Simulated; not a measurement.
# SrMn2As2 (P-3m1): band structure with BLYP

Aim: the band structure of SrMn2As2 with BLYP.

All numbers are computed with an electronic-structure code; they aren't measurements. Logs are shortened: lines on timing, memory, paths and dates and some standing lists are left out, and cuts for length are marked.

## 1. Starting point

The structure is trigonal, space group P-3m1 (No. 164). The conventional cell has a = 4.076 Å, b = 4.076 Å, c = 7.351 Å, α = 90.00°, β = 90.00°, γ = 120.00°. Sr (site symmetry -3m) has 6 As at 3.14 Å as nearest neighbours. As (site symmetry 3m) is surrounded by 4 Mn at 2.43 to 2.48 Å. Mn (site symmetry 3m) has 4 As at 2.43 to 2.48 Å as nearest neighbours.

The cell is a database's computed one.

## 2. Band structure, BLYP, collinear spin, ferromagnetic start

Contents of input.yaml:

```yaml
crystal:
  lattice:
    - [4.0763099881, 0.0, 0.0]
    - [-2.0381549941, 3.5301880034, 0.0]
    - [0.0, 0.0, 7.351467]
  atoms:
    - { symbol: Sr, position: [0.0, 0.0, 0.0] }
    - { symbol: As, position: [0.3333333333, 0.6666666667, 0.282043] }
    - { symbol: As, position: [0.6666666667, 0.3333333333, 0.717957] }
    - { symbol: Mn, position: [0.3333333333, 0.6666666667, 0.612317], spin: 4.0 }
    - { symbol: Mn, position: [0.6666666667, 0.3333333333, 0.387683], spin: 4.0 }
hamiltonian:
  xc: blyp
  pseudopotentials: { kind: paw }
magnetization:
  spin_polarized: true
kpoints:
  mp_grid: { grid: [8, 8, 4] }
  band_path:
    path:
      - [[0.0, 0.0, 0.0], [0.5, 0.0, 0.0], [0.3333333333, 0.3333333333, 0.0], [0.0, 0.0, 0.0], [0.0, 0.0, 0.5], [0.5, 0.0, 0.5], [0.3333333333, 0.3333333333, 0.5], [0.0, 0.0, 0.5]]
      - [[0.5, 0.0, 0.5], [0.5, 0.0, 0.0]]
      - [[0.3333333333, 0.3333333333, 0.0], [0.3333333333, 0.3333333333, 0.5]]
    npoints: 14
scf:
  occupations: { method: fermi_dirac, width: 0.05 }
  n_extra_bands: 12
output:
  forces: true
  stress: true
  eigenvalues: true
  fatbands: true
```

Potentials or basis: built-in PAW.

Started as:

```console
$ dft run input.yaml --threads 2 --pin off --max-ram 5632MiB --backend cpu --events-out ev --progress --plain --runs-dir out
```

Output:

```text
Warning: RAYON_NUM_THREADS=2 ignored (pool sized by the plan → 2); use --threads N
scf.n_extra_bands = 12 over 35 filled bands (N_el = 70.0): the run solves 47 bands
Engine: dft, x86_64-unknown-linux-gnu
Pseudopotentials: kind: paw
Pseudopotential: Sr, paw, valence charge 10, recommended cutoff 420 eV (normal), Sr.paw
Pseudopotential: As, paw, valence charge 15, recommended cutoff 420 eV (normal), As.paw
Pseudopotential: Mn, paw, valence charge 15, recommended cutoff 420 eV (normal), Mn.paw
Functional definition: BLYP
  parameter beta = 0.0042
  parameter a = 0.04918
  parameter b = 0.132
  parameter c = 0.2533
  parameter d = 0.349
  exchange = b88_x(beta = beta)
  correlation = lyp_c(a = a, b = b, c = c, d = d)
Crystal: 5 atoms, lattice volume = 105.789 Å³
Basis set: ecut = 420 eV, 2053 PW (Γ), exchange–correlation on 60×60×100 points (8 copies of the dense FFT grid, shifted against one another)
Bands: 47, of which v1, the nominal top of the filled ones, is band 35 counted from 1 (34 counted from 0)
Symmetry: 12 space group operations
Space group: P-3m1 (ITA 164), of the structure as read, at distance tolerance 4.7e-5 Å
Magnetic group: BNS 164.85 (UNI 1315), of the structure as read, at distance tolerance 4.7e-5 Å
k-points: 35 of 256
Non-local potential: Sr, projectors of the file, l = 0: 3, l = 1: 2, l = 2: 2
Non-local potential: As, projectors of the file, l = 0: 2, l = 1: 2, l = 2: 3, l = 3: 1
Non-local potential: Mn, projectors of the file, l = 0: 3, l = 1: 2, l = 2: 3, l = 3: 1
PAW form: soft (Blöchl's): semilocal exchange-correlation on the pseudo side does not see the compensation charge
[... 31 lines left out ...]
NSCF: frozen V_eff on 129 k-points
SCF converged after 14 iterations
Magnetization: 5.4716 μB (37.7358 up, 32.2642 down)
Absolute magnetization: 6.0483 μB (∫|ρ↑−ρ↓|, with the PAW one-centre terms)
Spin contamination: 0.2047 ħ² per cell (⟨S²⟩ above its minimum at these occupations)
Per-site moments (μB) at R_I (Å): [(0.007048385021361462, 1.2938224672218592), (-0.08745828907517528, 1.001549344932675), (-0.08745828907517508, 1.0015493449326751), (2.6121403036191833, 1.001549344932675), (2.612140303619184, 1.0015493449326751)]
Free energy (F): -21104.753720 eV
Harris-Foulkes:  -21104.753720 eV  (|F-HF|=9.73e-9)
Internal energy: -21104.719937 eV  (E = F + TS)
E sigma→0 (E₀):  -21104.736829 eV
Entropy (-TS):   -0.033783 eV (-6.757 meV/atom)
Fermi energy:    11.394885 eV
--- Per-component energies (eV) ---
  E_band       = -1065.649230
  E_kinetic    = 1067.543309
  E_local      = -10029.760537  (includes V_loc(G=0)·N_el)
  E_nonlocal   = -653.498675
  E_hartree    = 4666.711131
  E_xc         = -552.089729
  E_vxc        = -600.421170  (∫ρ·V_xc dr)
  E_paw        = -9029.944430  (= ΣΔE_a)
  E_vpaw       = -182.944461  (= ΣTr[D̂ρ^β])
  E_aug_tail   = -0.000001  (compensation charges beyond the density's cutoff)
  E_ewald      = -6574.171872
  E_core_change = 0.490867  (= ΣΔE_core)
  E_smearing   = -0.033783  (= −TS)
  E_closure    = 0.000000  (closes the sum)
  Σ components = -21104.753720   (vs F -21104.753720, Δ=0.00e0)
--- Forces (eV/Å), atoms counted from 1 ---
  atom   1  Sr    -0.00000000     0.00000000     0.00000000
  atom   2  As    -0.00000000    -0.00000000    -0.05547503
  atom   3  As     0.00000000     0.00000000     0.05547503
  atom   4  Mn     0.00000000    -0.00000000    -0.00261307
  atom   5  Mn     0.00000000     0.00000000     0.00261307
  max |Σ_I F_I| component: 9.25e-18 eV/Å
--- Stress (GPa, compression-positive) ---
        2.640277      -0.000000      -0.000000
       -0.000000       2.640277       0.000000
        0.000000       0.000000       2.545624
  P = ⅓ Tr σ = 2.6087 GPa (26.087 kbar)
--- Band table (eV; the first three rows and the last of 70) ---
  k-point 0 ↑: bands = ["-68.7689", "-68.7572", "-37.6909", "-37.6909", "-37.6549", "-37.6549", "-37.4905", "-37.4564", "-24.1684", "-23.8509", "-23.8504", "-23.8504", "-23.8503", "-23.8503", "-23.8493", "-23.8366", "-23.8366", "-23.8363", "-23.8363", "-6.2793", "-6.1121", "-6.1121", "-0.5009", "0.5331", "6.6796", "7.8552", "7.8583", "7.8583", "8.0947", "8.0947", "9.4765", "9.4765", "9.9148", "10.3062", "10.3062", "12.1669", "12.1669", "12.8249", "13.0512", "13.4322", "13.4322", "14.1982", "14.9390", "15.0953", "15.0953", "15.5742", "15.5742"]
  k-point 1 ↑: bands = ["-68.7689", "-68.7572", "-37.6909", "-37.6909", "-37.6549", "-37.6549", "-37.4905", "-37.4564", "-24.1684", "-23.8508", "-23.8504", "-23.8504", "-23.8503", "-23.8503", "-23.8494", "-23.8366", "-23.8366", "-23.8363", "-23.8363", "-6.2814", "-6.1121", "-6.1121", "-0.3888", "0.3878", "6.8196", "7.8188", "7.8188", "7.8322", "8.1357", "8.1357", "9.5060", "9.5060", "9.9066", "10.2823", "10.2823", "11.8258", "12.2630", "12.2630", "13.1158", "13.1158", "14.2351", "14.4175", "14.8648", "15.0944", "15.0944", "16.0501", "16.0501"]
  k-point 2 ↑: bands = ["-68.7689", "-68.7572", "-37.6909", "-37.6909", "-37.6549", "-37.6549", "-37.4905", "-37.4564", "-24.1684", "-23.8506", "-23.8504", "-23.8504", "-23.8504", "-23.8504", "-23.8496", "-23.8366", "-23.8366", "-23.8364", "-23.8364", "-6.2834", "-6.1121", "-6.1121", "-0.2084", "0.1751", "6.9787", "7.7877", "7.7877", "7.7927", "8.1684", "8.1684", "9.5365", "9.5365", "9.8991", "10.2576", "10.2576", "11.3992", "12.4641", "12.4641", "12.7433", "12.7433", "14.3294", "14.7222", "15.0679", "15.0679", "15.4680", "16.7367", "16.7367"]
  k-point 34 ↓: bands = ["-65.8644", "-65.8626", "-34.8917", "-34.8868", "-34.7742", "-34.7454", "-34.7378", "-34.7192", "-24.1503", "-23.8702", "-23.8700", "-23.8696", "-23.8654", "-23.8606", "-23.8604", "-23.8558", "-23.8557", "-23.8556", "-23.8528", "-6.3499", "-6.2654", "-6.1794", "0.5366", "0.6943", "7.1838", "7.3188", "8.1491", "8.2675", "8.8612", "8.9512", "10.8050", "11.2679", "11.4351", "11.4952", "12.2659", "12.5375", "12.6205", "12.9983", "13.1850", "13.7395", "14.6760", "15.2303", "16.4842", "17.0445", "17.5962", "18.0042", "18.0956"]
```

Run time: 39 s. Hardware: 2 threads of Intel Xeon Platinum 8175M at 2.50GHz (Skylake/Cascade Lake), shared host; peak memory 0.82 GiB.

What came out:

```yaml
Free_energy: -21104.7537 eV
Pressure: 2.6 GPa
Largest_force: 0.055 eV/Å
Band_gap_on_the_k_mesh: none (metal or under the smearing width)
Net_moment: 5.47 μB per cell
Absolute_moment: 6.05 μB per cell
Site_moments: Sr +0.01; As -0.09; Mn +2.61 μB
```

Forces on the atoms (eV/Å):
```
Sr   0.000  0.000  0.000
As   0.000  0.000 -0.055
As   0.000  0.000  0.055
Mn   0.000  0.000 -0.003
Mn   0.000  0.000  0.003
```

Stress tensor (GPa, compression positive):
```
2.64 0.00 0.00
0.00 2.64 0.00
0.00 0.00 2.55
```

Levels at the corners of the path, in eV from the Fermi level:
Spin up:
```csv
point,band 35,band 36,band 37,band 38,band 39,band 40,band 41,band 42
Γ,-1.09,0.77,0.77,1.43,1.66,2.04,2.04,2.80
M,-1.26,-1.06,-0.91,-0.84,-0.42,0.92,2.56,4.21
K,-1.54,-1.17,-1.17,-0.52,-0.52,0.85,4.08,4.08
Γ,-1.09,0.77,0.77,1.43,1.66,2.04,2.04,2.80
A,-1.14,0.00,1.07,1.07,1.35,1.35,2.93,3.33
L,-1.21,-1.12,-1.08,-0.79,0.47,1.32,1.88,3.58
H,-1.58,-1.20,-1.20,-0.26,-0.26,0.50,3.11,3.11
A,-1.14,0.00,1.07,1.07,1.35,1.35,2.93,3.33
L,-1.21,-1.12,-1.08,-0.79,0.47,1.32,1.88,3.58
M,-1.26,-1.06,-0.91,-0.84,-0.42,0.92,2.56,4.21
K,-1.54,-1.17,-1.17,-0.52,-0.52,0.85,4.08,4.08
H,-1.58,-1.20,-1.20,-0.26,-0.26,0.50,3.11,3.11
```
Spin down:
```
point  band 30  band 31  band 32  band 33  band 34  band 35
    Γ    -2.36    -0.24    -0.24     0.99     1.08     1.08
    M    -2.07    -0.58    -0.37     0.02     0.66     0.73
    K    -2.43    -0.69    -0.13     0.29     0.29     0.95
    Γ    -2.36    -0.24    -0.24     0.99     1.08     1.08
    A    -2.17    -0.10    -0.10     0.92     0.92     1.08
    L    -2.23    -0.42    -0.29    -0.06     0.34     0.93
    H    -2.49    -0.61    -0.10     0.07     0.07     0.85
    A    -2.17    -0.10    -0.10     0.92     0.92     1.08
    L    -2.23    -0.42    -0.29    -0.06     0.34     0.93
    M    -2.07    -0.58    -0.37     0.02     0.66     0.73
    K    -2.43    -0.69    -0.13     0.29     0.29     0.95
    H    -2.49    -0.61    -0.10     0.07     0.07     0.85
```

Caveat: the magnetic or orbital state may not be the lowest; only a ferromagnetic start was run, and an antiferromagnetic order may lie lower in energy; the PAW data sets come from PBE, with cores solved anew for the run's functional, which leaves a small shift of forces and pressure.
